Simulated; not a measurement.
# In₃GaN₄: 115In nuclear quadrupole resonance

Cell: a computed structure from the Materials Project (it need not be an observed phase), taken as it stands.

Space group P6_3mc (No. 186); a = 6.9715, c = 5.6681 Å, γ = 120.00°.

| site | Wyckoff | site symmetry | x | y | z |
| --- | --- | --- | --- | --- | --- |
| In | 6c | .m. | 0.1696 | 0.8304 | 0.4991 |
| Ga | 2b | 3m. | 0.6667 | 0.3333 | 0.4994 |
| N9 | 6c | .m. | 0.1770 | 0.8230 | 0.8858 |
| N12 | 2b | 3m. | 0.6667 | 0.3333 | 0.8461 |

One atom of each set is listed.

Method: Kohn–Sham DFT, PBE, plane waves and PAW, scalar-relativistic, 550 eV cutoff, Γ-centred 6×6×6 k-points, Fermi–Dirac smearing 0.05 eV.

115In: I = 9/2, Q = 772.0 mb (year-2017 value). Static lattice, zero field.

Task: Predict the zero-field 115In lines of each site.

Result: For I = 9/2 and η = 0 the lines are |C_Q|/24 times 1, 2, 3 and 4; η shifts the lowest up most.

| site | atoms | V_zz (10²¹ V/m²) | C_Q (MHz) | η | line frequencies (MHz) |
| --- | --- | --- | --- | --- | --- |
| In | 6 | 3.69 | 68.9 | 0.14 | 3.36, 5.61, 8.58, 11.5 |

Task: And for 113In (I = 9/2, Q = 761.0 mb) on In?

Result: C_Q scales with Q to 68.0 MHz, with lines at 3.31, 5.53, 8.46, 11.3 MHz.

The run finds no gap above 0.1 eV (a metal, or nearly one), so the gradients can move by 10 % or more with the k-mesh. Without spin–orbit coupling (the program notes it for In) the gradients can shift by some per cent, and by up to a factor of two, as the program warns. Semilocal functionals make gaps too small and can close them, so the real compound need not be a metal.

Cost: the run behind this (16 atoms in its input) took 1.8 min (wall time) on one thread of Arm Neoverse V1. Launch command: `dft run input.yaml --threads 1 --pin off --max-ram 2560MiB --backend cpu --events-out ev --progress --plain --runs-dir out`. The host was shared, and the program was a development build.
